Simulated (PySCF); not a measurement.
# HfS (P-6m2) in PySCF: further runs

The runs below take HfS through equation of state, with BLYP+D3, BLYP+D3(BJ), BLYP+D3(BJM), BLYP+D3(OP).

All numbers are computed with PySCF 2.14.0; they aren't measurements. Logs are shortened: lines on timing, memory, paths and dates and some standing lists are left out, and cuts for length are marked.

## Step 1: Starting point

The structure is hexagonal, space group P-6m2 (No. 187). Conventional cell: a = 3.385 Å, b = 3.385 Å, c = 3.429 Å, α = 90.00°, β = 90.00°, γ = 120.00°. Hf (site symmetry -6m2) has 6 S at 2.60 Å as nearest neighbours. Around S (site symmetry -6m2) lie 6 Hf at 2.60 Å.

The cell comes from a database or a generator and needn't be the stable form of this composition.

## Step 2: Equation of state, BLYP+D3

Contents of run.py:

```python
import json
import numpy as np
from pyscf.pbc import gto
from pyscf.dispersion import dftd3

symbols = ['Hf', 'S']
frac = np.array([[0.0, 0.0, 0.0], [0.6666666667, 0.3333333333, 0.5]])
cells = [
    [[3.31609097, 0.0, 0.0], [-1.65804549, 2.87181902, 0.0], [0.0, 0.0, 3.35923191]],
    [[3.3394445, 0.0, 0.0], [-1.66972225, 2.89204377, 0.0], [0.0, 0.0, 3.38288925]],
    [[3.36247588, 0.0, 0.0], [-1.68123794, 2.91198953, 0.0], [0.0, 0.0, 3.40622026]],
    [[3.385196, 0.0, 0.0], [-1.692598, 2.93166573, 0.0], [0.0, 0.0, 3.42923596]],
    [[3.40761517, 0.0, 0.0], [-1.70380758, 2.9510813, 0.0], [0.0, 0.0, 3.45194679]],
    [[3.42974316, 0.0, 0.0], [-1.71487158, 2.9702447, 0.0], [0.0, 0.0, 3.47436266]],
    [[3.45158924, 0.0, 0.0], [-1.72579462, 2.98916397, 0.0], [0.0, 0.0, 3.49649296]],
]
e_dft = [-1617.272687, -1617.349936, -1617.409131, -1617.453899, -1617.482344, -1617.501702, -1617.50527]  # eV, free energies of the BLYP runs on these cells
e_disp = []
for a, e in zip(cells, e_dft):
    cell = gto.M(a=a, atom=list(zip(symbols, frac @ np.array(a))), basis={'Hf': 'DZVP-MOLOPT-SR-GTH-q12', 'S': 'DZVP-MOLOPT-SR-GTH-q6'}, pseudo={'Hf': 'GTH-PBE-q12', 'S': 'GTH-PBE-q6'}, verbose=0)
    d = dftd3.DFTD3Dispersion(cell, xc='blyp', version='d3zero', atm=False).get_dispersion()['energy'] * 27.211386245988
    e_disp.append(float(d))
    print('V = %10.4f A^3   E(DFT) = %14.6f   E(disp) = %10.6f   sum = %14.6f eV' % (abs(np.linalg.det(a)), e, d, e + d))
json.dump(e_disp, open('results.json', 'w'))
```

Potentials or basis: DZVP-MOLOPT-SR/GTH-PBE (potentials made for PBE).

Launch:

```console
python -u run.py > log
```

The log of the run:

```text
V =    31.9907 A^3   E(DFT) =   -1617.272687   E(disp) =  -1.385289   sum =   -1618.657976 eV
V =    32.6713 A^3   E(DFT) =   -1617.349936   E(disp) =  -1.358556   sum =   -1618.708492 eV
V =    33.3520 A^3   E(DFT) =   -1617.409131   E(disp) =  -1.332439   sum =   -1618.741570 eV
V =    34.0326 A^3   E(DFT) =   -1617.453899   E(disp) =  -1.306857   sum =   -1618.760756 eV
V =    34.7133 A^3   E(DFT) =   -1617.482344   E(disp) =  -1.281770   sum =   -1618.764114 eV
V =    35.3939 A^3   E(DFT) =   -1617.501702   E(disp) =  -1.257116   sum =   -1618.758818 eV
V =    36.0746 A^3   E(DFT) =   -1617.505270   E(disp) =  -1.232879   sum =   -1618.738149 eV
```

Run time: 2.6 min. Hardware: 4 threads of Arm Neoverse V1, shared host.

Results:

* Equilibrium volume: 17.31 Å³/atom (rough: see the caveat)
* Bulk modulus at fixed shape and positions: 152 GPa (rough)

Energy against volume, from the lowest point:
```tsv
volume (Å³/atom)	energy (meV/atom)
15.995	53.07
16.336	27.81
16.676	11.27
17.016	1.68
17.357	0.00
17.697	2.65
18.037	12.98
```

Caveat: the k mesh is coarse (spacing up to 0.61 Å⁻¹), so the values aren't converged; the fit is doubtful: noisy points or a state that changes with volume; the potentials were made for another functional, which shifts forces and pressure; the cell was scaled at fixed shape and fractional positions, which overstates the stiffness of a crystal with free parameters, most of all of layers and chains; the basis of atomic orbitals isn't converged, which shifts pressures, moduli and gaps. Spin-orbit coupling is left out, which matters for the levels of Hf.

## Step 3: Equation of state, BLYP+D3(BJ)

Changes to run.py since step 2:

```diff
@@ -20,3 +20,3 @@
     cell = gto.M(a=a, atom=list(zip(symbols, frac @ np.array(a))), basis={'Hf': 'DZVP-MOLOPT-SR-GTH-q12', 'S': 'DZVP-MOLOPT-SR-GTH-q6'}, pseudo={'Hf': 'GTH-PBE-q12', 'S': 'GTH-PBE-q6'}, verbose=0)
-    d = dftd3.DFTD3Dispersion(cell, xc='blyp', version='d3zero', atm=False).get_dispersion()['energy'] * 27.211386245988
+    d = dftd3.DFTD3Dispersion(cell, xc='blyp', version='d3bj', atm=False).get_dispersion()['energy'] * 27.211386245988
     e_disp.append(float(d))
```

Potentials or basis: DZVP-MOLOPT-SR/GTH-PBE (potentials made for PBE).

Launch:

```console
python -u run.py > log
```

Wall time 2.6 min (4 threads of Arm Neoverse V1, shared host).

It converged, with:

| Quantity | Value |
| --- | --- |
| Equilibrium volume | 16.77 Å³/atom (rough: see the caveat) |
| Bulk modulus at fixed shape and positions | 153 GPa (rough) |

Energy against volume, from the lowest point:
| volume (Å³/atom) | energy (meV/atom) |
| --- | --- |
| 15.995 | 18.24 |
| 16.336 | 5.14 |
| 16.676 | 0.00 |
| 17.016 | 1.07 |
| 17.357 | 9.36 |
| 17.697 | 21.31 |
| 18.037 | 40.33 |

Caveat: the k mesh is coarse (spacing up to 0.61 Å⁻¹), so the values aren't converged; the fit is doubtful: noisy points or a state that changes with volume; the potentials were made for another functional, which shifts forces and pressure; the cell was scaled at fixed shape and fractional positions, which overstates the stiffness of a crystal with free parameters, most of all of layers and chains; the basis of atomic orbitals isn't converged, which shifts pressures, moduli and gaps. The run has no spin-orbit coupling, so splittings on Hf are missing.

## Step 4: Equation of state, BLYP+D3(BJM)

Changes to run.py since step 3:

```diff
@@ -20,3 +20,3 @@
     cell = gto.M(a=a, atom=list(zip(symbols, frac @ np.array(a))), basis={'Hf': 'DZVP-MOLOPT-SR-GTH-q12', 'S': 'DZVP-MOLOPT-SR-GTH-q6'}, pseudo={'Hf': 'GTH-PBE-q12', 'S': 'GTH-PBE-q6'}, verbose=0)
-    d = dftd3.DFTD3Dispersion(cell, xc='blyp', version='d3bj', atm=False).get_dispersion()['energy'] * 27.211386245988
+    d = dftd3.DFTD3Dispersion(cell, xc='blyp', version='d3bjm', atm=False).get_dispersion()['energy'] * 27.211386245988
     e_disp.append(float(d))
```

Potentials or basis: DZVP-MOLOPT-SR/GTH-PBE (potentials made for PBE).

Launch:

```console
python -u run.py > log
```

The log of the run:

```text
V =    31.9907 A^3   E(DFT) =   -1617.272687   E(disp) =  -2.249594   sum =   -1619.522281 eV
V =    32.6713 A^3   E(DFT) =   -1617.349936   E(disp) =  -2.200680   sum =   -1619.550616 eV
V =    33.3520 A^3   E(DFT) =   -1617.409131   E(disp) =  -2.153797   sum =   -1619.562928 eV
V =    34.0326 A^3   E(DFT) =   -1617.453899   E(disp) =  -2.108819   sum =   -1619.562718 eV
V =    34.7133 A^3   E(DFT) =   -1617.482344   E(disp) =  -2.065654   sum =   -1619.547998 eV
V =    35.3939 A^3   E(DFT) =   -1617.501702   E(disp) =  -2.024175   sum =   -1619.525877 eV
V =    36.0746 A^3   E(DFT) =   -1617.505270   E(disp) =  -1.984293   sum =   -1619.489563 eV
```

Wall time 2.6 min (4 threads of Arm Neoverse V1, shared host).

Results:

| Item | Value |
| --- | --- |
| Equilibrium volume | 16.82 Å³/atom (rough: see the caveat) |
| Bulk modulus at fixed shape and positions | 152 GPa (rough) |

Energy against volume, from the lowest point:
| volume (Å³/atom) | energy (meV/atom) |
| --- | --- |
| 15.995 | 20.32 |
| 16.336 | 6.16 |
| 16.676 | 0.00 |
| 17.016 | 0.11 |
| 17.357 | 7.47 |
| 17.697 | 18.53 |
| 18.037 | 36.68 |

Caveat: the k mesh is coarse (spacing up to 0.61 Å⁻¹), so the values aren't converged; the fit is doubtful: noisy points or a state that changes with volume; the potentials were made for another functional, which shifts forces and pressure; the cell was scaled at fixed shape and fractional positions, which overstates the stiffness of a crystal with free parameters, most of all of layers and chains; the basis of atomic orbitals isn't converged, which shifts pressures, moduli and gaps.

## Step 5: Equation of state, BLYP+D3(OP)

Changes to run.py since step 4:

```diff
@@ -20,3 +20,3 @@
     cell = gto.M(a=a, atom=list(zip(symbols, frac @ np.array(a))), basis={'Hf': 'DZVP-MOLOPT-SR-GTH-q12', 'S': 'DZVP-MOLOPT-SR-GTH-q6'}, pseudo={'Hf': 'GTH-PBE-q12', 'S': 'GTH-PBE-q6'}, verbose=0)
-    d = dftd3.DFTD3Dispersion(cell, xc='blyp', version='d3bjm', atm=False).get_dispersion()['energy'] * 27.211386245988
+    d = dftd3.DFTD3Dispersion(cell, xc='blyp', version='d3op', atm=False).get_dispersion()['energy'] * 27.211386245988
     e_disp.append(float(d))
```

Launch:

```console
python -u run.py > log
```

Run time: 2.6 min. Hardware: 4 threads of Arm Neoverse V1, shared host.

It converged, with:

```
Equilibrium volume                        : 17.12 Å³/atom (rough: see the caveat)
Bulk modulus at fixed shape and positions : 148 GPa (rough)
```

Energy against volume, from the lowest point:
```tsv
volume (Å³/atom)	energy (meV/atom)
15.995	38.04
16.336	17.64
16.676	5.55
17.016	0.00
17.357	1.96
17.697	7.86
18.037	21.07
```

Caveat: the k mesh is coarse (spacing up to 0.61 Å⁻¹), so the values aren't converged; the fit is doubtful: noisy points or a state that changes with volume; the potentials were made for another functional, which shifts forces and pressure; the cell was scaled at fixed shape and fractional positions, which overstates the stiffness of a crystal with free parameters, most of all of layers and chains; the basis of atomic orbitals isn't converged, which shifts pressures, moduli and gaps. Spin-orbit coupling is left out, which matters for the levels of Hf.
